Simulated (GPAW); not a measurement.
# Ni3Sn (Fm-3m) in GPAW: equation of state

Aim: energy against volume of Ni3Sn in PBE, for its equilibrium volume and stiffness.

Everything below comes from runs of GPAW 26.7.0. Logs are shortened: lines on timing, memory, paths and dates and some standing lists are left out, and cuts for length are marked. The log counts tension as positive stress, the text compression.

**1. Starting point**

Symmetry: Fm-3m, No. 225, cubic system. Conventional cell: a = 5.980 Å, b = 5.980 Å, c = 5.980 Å, α = 90.00°, β = 90.00°, γ = 90.00°. Around Sn (site symmetry m-3m) lie 8 Ni at 2.59 Å. Ni (site symmetry -43m) is surrounded by 4 Sn at 2.59 Å and 4 Ni at 2.59 Å. Ni (site symmetry m-3m) has 8 Ni at 2.59 Å as nearest neighbours.

**2. Equation of state, PBE, collinear spin, ferromagnetic start**

File run.py:

```python
from ase import Atoms
from ase.eos import EquationOfState
from ase.io import Trajectory
from ase.units import GPa
from gpaw import GPAW, PW

atoms = Atoms(['Sn', 'Ni', 'Ni', 'Ni'],
              cell=[[0.0, 2.99, 2.99],
                    [2.99, 0.0, 2.99],
                    [2.99, 2.99, 0.0]],
              scaled_positions=[[0.0, 0.0, 0.0],
                                [0.75, 0.75, 0.75],
                                [0.25, 0.25, 0.25],
                                [0.5, 0.5, 0.5]],
              pbc=True)
atoms.set_initial_magnetic_moments([0.0, 1.0, 1.0, 1.0])

traj = Trajectory('eos.traj', 'w')
volumes, energies = [], []
for x in [0.94, 0.96, 0.98, 1.0, 1.02, 1.04, 1.06]:
    a = atoms.copy()
    a.set_cell(atoms.cell * x**(1 / 3), scale_atoms=True)
    calc = GPAW(mode=PW(600),
                xc='PBE',
                kpts={'size': (8, 8, 8), 'gamma': True},
                occupations={'name': 'fermi-dirac', 'width': 0.05},
                nbands=52,
                convergence={'density': 1e-05, 'energy': 1e-05},
                maxiter=150,
                txt=f'eos-{x:.2f}.txt')
    a.calc = calc
    energies.append(a.get_potential_energy(force_consistent=True))
    volumes.append(a.get_volume())
    p = -a.get_stress()[:3].mean() / GPa
    calc.write(f'eos-{x:.2f}.gpw')
    traj.write(a)
    print(f'{x:.2f} {volumes[-1]:10.4f} A^3 {energies[-1]:14.6f} eV {p:9.3f} GPa', flush=True)

v0, e0, B = EquationOfState(volumes, energies, eos='birchmurnaghan').fit()
print(f'V0 = {v0:.4f} A^3, E0 = {e0:.6f} eV, B0 = {B / GPa:.2f} GPa')
```

Potentials or basis: GPAW PAW data sets (gpaw-data 1.2.1), pw.

Run with:

```
$ OMP_NUM_THREADS=1 python run.py
```

The log of the run:

```text
__  _  _
 | _ |_)|_||  |
 |__||  | ||/\| - 26.7.0

Input parameters:
  mode=PW(ecut=600.0),
  convergence={'density': 1e-05, 'energy': 1e-05},
  kpts=MonkhorstPack(size=(8, 8, 8), gamma=True),
  maxiter=150,
  nbands=52,
  occupations=Occupations(name='fermi-dirac', width=0.05),
  xc=XC(name='PBE')

Diagonalizing LCAO Hamiltonian
Converting LCAO to pw mode

                     Ni

                Ni

            Ni

       Sn

Atoms  # Å, Bohr magnetons
|   | symbol |        x |        y |        z |    initial magnetic moments |
|---|--------|----------|----------|----------|-----------------------------|
| 0 |     Sn | 0.000000 | 0.000000 | 0.000000 | ( 0.0000,  0.0000,  0.0000) |
| 1 |     Ni | 4.393444 | 4.393444 | 4.393444 | ( 0.0000,  0.0000,  1.0000) |
| 2 |     Ni | 1.464481 | 1.464481 | 1.464481 | ( 0.0000,  0.0000,  1.0000) |
| 3 |     Ni | 2.928962 | 2.928962 | 2.928962 | ( 0.0000,  0.0000,  1.0000) |

Unit cell  # Å
| periodic |        x |        y |        z |  lengths |    angles |
|----------|----------|----------|----------|----------|-----------|
|      yes | 0.000000 | 2.928962 | 2.928962 | 4.142178 | 60.000000 |
|      yes | 2.928962 | 0.000000 | 2.928962 | 4.142178 | 60.000000 |
|      yes | 2.928962 | 2.928962 | 0.000000 | 4.142178 | 60.000000 |

Number of symmetries: 48
Symmetry operations  # r_c * U_cc + t_c -> r_c
|    | kind |            matrix            |
|----|------|------------------------------|
|  0 |  σ   |  1, 0, 0,  1, 0,-1,  1,-1, 0 |
|  1 |  C2  |  1, 0, 0,  1,-1, 0,  1, 0,-1 |
|  2 |  E   |  1, 0, 0,  0, 1, 0,  0, 0, 1 |
|  3 |  σ   |  1, 0, 0,  0, 0, 1,  0, 1, 0 |
|  4 |  C4  |  1, 0,-1,  1, 0, 0,  1,-1, 0 |
|  5 |  S6  |  1, 0,-1,  1,-1, 0,  1, 0, 0 |
|  6 |  σ   |  1, 0,-1,  0, 1,-1,  0, 0,-1 |
|  7 |  C3  |  1, 0,-1,  0, 0,-1,  0, 1,-1 |
|  8 |  S6  |  1,-1, 0,  1, 0, 0,  1, 0,-1 |
|  9 |  C4  |  1,-1, 0,  1, 0,-1,  1, 0, 0 |
| 10 |  C3  |  1,-1, 0,  0,-1, 1,  0,-1, 0 |
| 11 |  σ   |  1,-1, 0,  0,-1, 0,  0,-1, 1 |
| 12 |  σ   |  0, 1, 0,  1, 0, 0,  0, 0, 1 |
| 13 |  C4  |  0, 1, 0,  0, 1,-1, -1, 1, 0 |
| 14 |  C3  |  0, 1, 0,  0, 0, 1,  1, 0, 0 |
| 15 |  S6  |  0, 1, 0, -1, 1, 0,  0, 1,-1 |
| 16 |  C2  |  0, 1,-1,  1, 0,-1,  0, 0,-1 |
| 17 |  σ   |  0, 1,-1,  0, 1, 0, -1, 1, 0 |
| 18 |  S4  |  0, 1,-1,  0, 0,-1,  1, 0,-1 |
| 19 |  C4  |  0, 1,-1, -1, 1, 0,  0, 1, 0 |
| 20 |  C3  |  0, 0, 1,  1, 0, 0,  0, 1, 0 |
| 21 |  σ   |  0, 0, 1,  0, 1, 0,  1, 0, 0 |
| 22 |  S6  |  0, 0, 1,  0,-1, 1, -1, 0, 1 |
| 23 |  C4  |  0, 0, 1, -1, 0, 1,  0,-1, 1 |
| 24 |  S4  |  0, 0,-1,  1, 0,-1,  0, 1,-1 |
| 25 |  C3  |  0, 0,-1,  0, 1,-1,  1, 0,-1 |
| 26 |  C2  |  0, 0,-1,  0,-1, 0, -1, 0, 0 |
| 27 |  S6  |  0, 0,-1, -1, 0, 0,  0,-1, 0 |
| 28 |  S4  |  0,-1, 1,  1,-1, 0,  0,-1, 0 |
| 29 |  C4  |  0,-1, 1,  0, 0, 1, -1, 0, 1 |
| 30 |  C2  |  0,-1, 1,  0,-1, 0,  1,-1, 0 |
| 31 |  σ   |  0,-1, 1, -1, 0, 1,  0, 0, 1 |
| 32 |  C3  |  0,-1, 0,  1,-1, 0,  0,-1, 1 |
| 33 |  S6  |  0,-1, 0,  0, 0,-1, -1, 0, 0 |
| 34 |  S4  |  0,-1, 0,  0,-1, 1,  1,-1, 0 |
| 35 |  C2  |  0,-1, 0, -1, 0, 0,  0, 0,-1 |
| 36 |  C2  | -1, 1, 0,  0, 1, 0,  0, 1,-1 |
| 37 |  S6  | -1, 1, 0,  0, 1,-1,  0, 1, 0 |
| 38 |  S4  | -1, 1, 0, -1, 0, 1, -1, 0, 0 |
| 39 |  C3  | -1, 1, 0, -1, 0, 0, -1, 0, 1 |
| 40 |  S6  | -1, 0, 1,  0, 0, 1,  0,-1, 1 |
| 41 |  C2  | -1, 0, 1,  0,-1, 1,  0, 0, 1 |
| 42 |  C3  | -1, 0, 1, -1, 1, 0, -1, 0, 0 |
| 43 |  S4  | -1, 0, 1, -1, 0, 0, -1, 1, 0 |
| 44 |  C2  | -1, 0, 0,  0, 0,-1,  0,-1, 0 |
| 45 |  i   | -1, 0, 0,  0,-1, 0,  0, 0,-1 |
| 46 |  σ   | -1, 0, 0, -1, 1, 0, -1, 0, 1 |
| 47 |  C2  | -1, 0, 0, -1, 0, 1, -1, 1, 0 |

BZ-sampling:
  Number of BZ points: 512
  Number of IBZ points: 29

  Monkhorst-Pack size: [8, 8, 8]
  Monkhorst-Pack shift: [0.0625, 0.0625, 0.0625]

K-points  # in reciprocal-cell coordinates
|     |                                coordinates |     weight |
|-----|--------------------------------------------|------------|
|   0 | (  0.00000000,   0.00000000,   0.00000000) | 0.00195312 |
|   1 | (  0.12500000,   0.12500000,   0.00000000) | 0.01171875 |
|   2 | (  0.12500000,   0.12500000,   0.12500000) | 0.01562500 |
|   3 | (  0.25000000,   0.12500000,   0.12500000) | 0.02343750 |
|   4 | (  0.25000000,   0.25000000,   0.00000000) | 0.01171875 |
|   5 | (  0.25000000,   0.25000000,   0.12500000) | 0.04687500 |
|   6 | (  0.25000000,   0.25000000,   0.25000000) | 0.01562500 |
|   7 | (  0.37500000,   0.25000000,  -0.37500000) | 0.04687500 |
|   8 | (  0.37500000,   0.25000000,   0.12500000) | 0.04687500 |
|   9 | (  0.37500000,   0.25000000,   0.25000000) | 0.04687500 |
| ... |                                            |            |
|  28 | (  0.50000000,   0.50000000,   0.50000000) | 0.00781250 |

Plane wave coefficients: 1700
Cutoff: 600.0 eV

Spin-components: 2 (collinear spins)
Bands:           52
Projectors:      24
Spin-degeneracy: 1
Datatype:        complex128

Parallelization:
  kpt:    1
  domain: 1
  band:   1

Density:
  Valence electrons: 62.0
  Components: 2
  Grid points: [24 24 24]
  Charge: 0.0  # |e|

Potential:
  Grid points: [24 24 24]

species:
  Sn:
    name:    Tin
    Z:       50.0
    valence: 14
    core:    36
    charge:  0.0  # [|e|]
    compensation charges:
      type: gauss
      rc: 0.38  # [Å]
      lmax: 2
    cutoffs:
      filter: 2.23  # [Å]
      core: 2.35  # [Å]
    projectors
    | kind |    occ | energy [eV] | rcut [Å] |
    |------|--------|-------------|----------|
    |   5s |  2.000 |     -10.538 |    1.201 |
    |   5p |  2.000 |      -3.696 |    1.270 |
    |   4d | 10.000 |     -25.845 |    1.185 |
    |    s |        |      16.674 |    1.201 |
    |    p |        |      23.515 |    1.270 |
    |    d |        |       1.367 |    1.185 |

    Using partial waves for Sn as LCAO basis

  Ni:
    name:    Nickel
    Z:       28.0
    valence: 16
    core:    12
    charge:  0.0  # [|e|]
    compensation charges:
      type: gauss
      rc: 0.36  # [Å]
      lmax: 2
    cutoffs:
      filter: 2.14  # [Å]
      core: 1.98  # [Å]
    projectors
    | kind |    occ | energy [eV] | rcut [Å] |
    |------|--------|-------------|----------|
    |   4s |  2.000 |      -5.642 |    1.164 |
    |   3p |  6.000 |     -71.394 |    1.207 |
    |   4p |  0.000 |      -1.226 |    1.207 |
    |   3d |  8.000 |      -8.875 |    1.138 |
    |    s |        |      21.570 |    1.164 |
    |    d |        |      18.337 |    1.138 |

    Using partial waves for Ni as LCAO basis

Reference energy: -292114.688649  # eV

eigensolver:
  PPCG
  Converge bands: occupied
  niter=2

density mixing:
  MSR1-Mixer
  Pratt-step length: 0.05
  Maximum mixing coefficient: 0.75
  Old densities: 10
  SVD Regularization: 0.005
  Good broyden scale: 1.0
  Trust region scale: 1.0
  Backstep threshold: 4.0
  History deletion threshold: 6.0
  Fourier metric: weight=20.0, sigma=0.015

occupation numbers:
  Fermi-Dirac:
    width: 0.0500  # eV

poisson solver:
  ecut: 4800.0  # eV

xc functional:
  name: PBE with 2 nearest neighbor stencil

convergence criteria:
- Maximum integral of absolute [dens]ity change: 1e-05 electrons / valence electron
- Maximum [total energy] change in last 3 cyles: 1e-05 eV / valence electron
- Maximum integral of absolute [eigenst]ate change: 4e-08 eV^2 / valence electron
maximum number of iterations: 150

SCF iterations
|iter     | |      energy | eigst |  dens |  magmom |
|---------|-|-------------|-------|-------|---------|
|iter:   1| |  -26.932804 | +0.58 |       |  +3.0034|
|iter:   2| |  -26.488066 | -1.30 | -1.05 |  +2.8920|
|iter:   3| |  -26.099152 | -2.36 | -1.19 |  +2.3853|
|iter:   4| |  -26.298575 | -2.32 | -1.40 |  +1.5356|
|iter:   5| |  -26.347789 | -2.91 | -1.59 |  +1.3579|
|iter:   6| |  -26.333752 | -2.87 | -1.59 |  +0.7772|
|iter:   7| |  -26.346766 | -3.14 | -1.95 |  +0.2271|
|iter:   8| |  -26.356229 | -4.20 | -2.24 |  +0.0777|
|iter:   9| |  -26.353565 | -4.04 | -2.32 |  -0.0187|
|iter:  10| |  -26.353345 | -5.03 | -2.77 |  +0.0027|
|iter:  11| |  -26.353405c| -6.33 | -3.34 |  +0.0106|
|iter:  12| |  -26.353430c| -5.89 | -3.66 |  +0.0010|
|iter:  13| |  -26.353431c| -7.64c| -4.07 |  -0.0004|
|iter:  14| |  -26.353431c| -8.00c| -4.54 |  -0.0002|
|iter:  15| |  -26.353431c| -8.44c| -5.28c|  -0.0000|

Converged in 15 steps
Energy contributions relative to reference atoms: (reference = -292114.688649)

Energy contributions:
  Kinetic:          40.852091
  Coulomb:         -29.073606
  Zero:              0.178833
  External:          0.000000
  Xc:              -38.296512
  Entropy:          -0.028475
  Spinorbit:         0.000000
  ----------------------------
  Free energy:     -26.367668
  Extrapolated:    -26.353431

dipole moment: (-19.621247, -19.621247, -19.621247)  # |e|*Ang

Total magnetic moment: (0.000000, 0.000000, -0.000039)

Local magnetic moments
|        x |        y |         z |
|----------|----------|-----------|
| 0.000000 | 0.000000 | -0.000013 |  # Sn   0
| 0.000000 | 0.000000 | -0.000018 |  # Ni   1
| 0.000000 | 0.000000 | -0.000018 |  # Ni   2
| 0.000000 | 0.000000 | -0.000006 |  # Ni   3

Fermi level: 9.929
Eigenvalues  # (at kpt = [0.000, 0.000, 0.000])
| band index |      eig [eV] | occ [0-1] |      eig [eV] | occ [0-1] |
|------------|---------------|-----------|---------------|-----------|
|          0 |       -53.461 |     1.000 |       -53.461 |     1.000 |
|        ... |               |           |               |           |
|         22 |         7.699 |     1.000 |         7.699 |     1.000 |
|         23 |         9.041 |     1.000 |         9.041 |     1.000 |
|         24 |         9.041 |     1.000 |         9.041 |     1.000 |
|         25 |         9.041 |     1.000 |         9.041 |     1.000 |
|         26 |         9.242 |     1.000 |         9.242 |     1.000 |
|         27 |         9.242 |     1.000 |         9.242 |     1.000 |
[... 8 lines left out ...]
|         36 |        15.184 |     0.000 |        15.184 |     0.000 |
|         37 |        16.693 |     0.000 |        16.693 |     0.000 |
|        ... |               |           |               |           |
|         51 |        36.224 |     0.000 |        36.224 |     0.000 |

No gap
No difference between direct/indirect transitions

Stress tensor  # eV/Ang^3
|         x |         y |         z |
|-----------|-----------|-----------|
| -0.050136 | -0.000000 | -0.000000 |
| -0.000000 | -0.050136 |  0.000000 |
| -0.000000 |  0.000000 | -0.050136 |

# Writing to eos-0.94.gpw (mode='')
```

It took 19 min on 1 thread of Intel Xeon Platinum 8259CL at 2.50GHz (Skylake/Cascade Lake), shared host; peak memory 0.47 GiB.

Results:

```
Equilibrium volume                      : 13.12 Å³/atom
Bulk modulus                            : 167 GPa
Pressure derivative of the bulk modulus : 4.9
```

Energy against volume, from the lowest point:
```tsv
volume (Å³/atom)	energy (meV/atom)
12.564	13.43
12.831	3.46
13.098	0.00
13.365	2.29
13.633	9.67
13.900	21.58
14.167	37.51
```
